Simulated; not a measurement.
A plane-wave DFT run (scalar-relativistic PAW potentials unless the input names others): input and command.

```yaml
crystal:
  lattice:
    - [-4.8309073878, 4.8309073878, 4.8309073878]
    - [4.8309073878, -4.8309073878, 4.8309073878]
    - [4.8309073878, 4.8309073878, -4.8309073878]
  atoms:
    - { symbol: H, position: [0.5, 0.5, 0.0], spin: 0.143 }
    - { symbol: Na, position: [0.5, 0.7459884187, 0.7540115813] }
    - { symbol: Na, position: [0.5, 0.0, 0.5] }
    - { symbol: Na, position: [0.7459884187, 0.2540115813, 0.0] }
    - { symbol: Na, position: [0.5, 0.2540115813, 0.2459884187] }
    - { symbol: Na, position: [0.7459884187, 0.5, 0.7540115813] }
    - { symbol: Na, position: [0.7459884187, 0.7459884187, 0.4919768375] }
    - { symbol: Na, position: [0.0, 0.0, 0.0] }
    - { symbol: Na, position: [0.7459884187, -0.0080231625, 0.2459884187] }
    - { symbol: Na, position: [0.0080231625, 0.2540115813, 0.7540115813] }
    - { symbol: Na, position: [0.0, 0.5, 0.5] }
    - { symbol: Na, position: [0.2540115813, 0.7459884187, 0.0] }
    - { symbol: Na, position: [-0.0080231625, 0.7459884187, 0.2459884187] }
    - { symbol: Na, position: [0.2540115813, 0.0080231625, 0.7540115813] }
    - { symbol: Na, position: [0.2540115813, 0.2540115813, 0.5080231625] }
    - { symbol: Na, position: [0.2540115813, 0.5, 0.2459884187] }
    - { symbol: H, position: [0.5, 0.749399086, 0.249399086], spin: 0.143 }
    - { symbol: H, position: [0.5, 0.0, 0.0] }
    - { symbol: H, position: [0.5, 0.250600914, 0.750600914], spin: 0.143 }
    - { symbol: H, position: [0.749399086, 0.5, 0.249399086], spin: 0.143 }
    - { symbol: H, position: [0.5, 0.5, 0.5] }
    - { symbol: H, position: [0.749399086, 0.749399086, 0.0], spin: 0.143 }
    - { symbol: H, position: [0.75, 0.0, 0.75] }
    - { symbol: H, position: [0.0, 0.25, 0.25] }
    - { symbol: H, position: [0.75, 0.25, 0.5] }
    - { symbol: H, position: [0.0, 0.5, 0.0] }
    - { symbol: H, position: [0.0, 0.75, 0.75] }
    - { symbol: H, position: [0.25, 0.0, 0.25] }
    - { symbol: H, position: [0.0, 0.0, 0.5] }
    - { symbol: H, position: [0.250600914, 0.250600914, 0.0], spin: 0.143 }
    - { symbol: H, position: [0.250600914, 0.5, 0.750600914], spin: 0.143 }
    - { symbol: H, position: [0.25, 0.75, 0.5] }
  host:
    lattice:
      - [0.0, 2.4154536939, 2.4154536939]
      - [2.4154536939, 0.0, 2.4154536939]
      - [2.4154536939, 2.4154536939, 0.0]
    atoms:
      - { symbol: Na, position: [0.0, 0.0, 0.0] }
      - { symbol: H, position: [0.5, 0.5, 0.5] }
total_charge: 1
basis:
  ecutwfc: 420
  xc_grid: 2
kpoints:
  mp_grid: { grid: [2, 2, 2], shift: [0.5, 0.5, 0.5], kspacing: 0.3 }
hamiltonian:
  xc: pbe
scf:
  occupations: { method: gaussian, width: 0.01 }
  max_iter: 75
output:
  forces: true
  eigenvalues: true
magnetization:
  spin_polarized: true
relax:
  adjacent_minimum: "off"
  f_tol: 0.025
  max_steps: 45
```

```bash
dft run input.yaml --threads 4 --pin off --max-ram 6144MiB --backend cpu --events-out ev --progress --plain --runs-dir out
```

Q: What is wrong with this input?

A: The program refuses it, because of a mesh typed together with a spacing (kpoints.mp_grid.kspacing: not typed → 0.3). Without that key it is accepted.

Abridged log:
```
Error: invalid value for `kpoints.mp_grid.kspacing`: mutually exclusive with `grid` — set one or the other
```